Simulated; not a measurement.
A plane-wave DFT run (scalar-relativistic PAW potentials unless the input names others): input and command.

```yaml
crystal:
  lattice:
    - [-1.5607723491, -2.7033370076, 0.0]
    - [1.5607723491, -2.7033370076, 0.0]
    - [0.0, 0.0, 17.8425287648]
  atoms:
    - { symbol: Ta, position: [1.0, 1.0, 0.4346681441] }
    - { symbol: Ta, position: [0.3333333333, 0.3333333333, 0.7586604995] }
    - { symbol: Ta, position: [0.6666666667, 0.6666666667, 0.1106757886] }
    - { symbol: Cu, position: [0.6666666667, 0.6666666667, 0.5966643218] }
    - { symbol: Cu, position: [1.0, 1.0, 0.9206566772] }
    - { symbol: Cu, position: [0.3333333333, 0.3333333333, 0.2726719663] }
    - { symbol: "N", position: [1.0, 1.0, 0.0512893668] }
    - { symbol: "N", position: [0.3333333333, 0.3333333333, 0.3752817222] }
    - { symbol: "N", position: [0.6666666667, 0.6666666667, 0.6992740777] }
    - { symbol: "N", position: [1.0, 1.0, 0.8180469213] }
    - { symbol: "N", position: [0.3333333333, 0.3333333333, 0.1700622104] }
    - { symbol: "N", position: [0.6666666667, 0.6666666667, 0.4940545659] }
basis:
  ecutwfc: 420
kpoints:
  mp_grid: { grid: [12, 12, 2] }
hamiltonian:
  xc: pbesol
scf:
  occupations: { method: gaussian, width: 0.03 }
  max_iter: 1
output:
  forces: true
  eigenvalues: true
  stress: true
```

```bash
dft run input.yaml --threads 2 --pin off --max-ram 5120MiB --backend cpu --events-out ev --progress --plain --runs-dir out
```

Abridged log:
```
Basis set: ecut = 420 eV, 2915 PW (Γ), exchange–correlation on 48×48×240 points (8 copies of the dense FFT grid, shifted against one another)
Bands: 76, of which v1, the nominal top of the filled ones, is band 63 counted from 1 (62 counted from 0)
Symmetry: 6 space group operations
k-points: 38 of 288 (time reversal used)
SCF iter   1: F=—  HF=-51463.305659 eV  |F-HF|=—  |Δ(HF+E_count)|=         —  Δρ=1.58e-2  dr2=3.51e-1  ethr=1.77e-3  ⟨swp⟩=7.1  Hψ=25431  notcnv=0
```

Task: What should be changed?

Result: The fault is too few SCF iterations (scf.max_iter: not typed → 1, the first being the value of the sound run). Setting it back cures it. The log, from which this was withheld above, says: «Error: did not converge after 1 iterations: dr2 = 3.51e-1 (threshold 1.00e-7), under the density mixer `msr1`, which `scf.mixing.algorithm: auto` chose by the deck's other keys (type `scf.mixing.algorithm: msr1` to keep it); raise `scf.max_iter`, which need not help a stalled SCF, or adjust the mixing (`scf.mixing`) or, under a smearing, its width (`scf.occupations.width` …» The run stopped without converging. A reference run from the same start on usual settings converged with pressure -2.36 GPa, largest force 1.735 eV/Å, gap on the mesh 0.38 eV.

The run took 11 s on 2 threads of Arm Neoverse V1, with other jobs on the host, peak memory 0.6 GiB.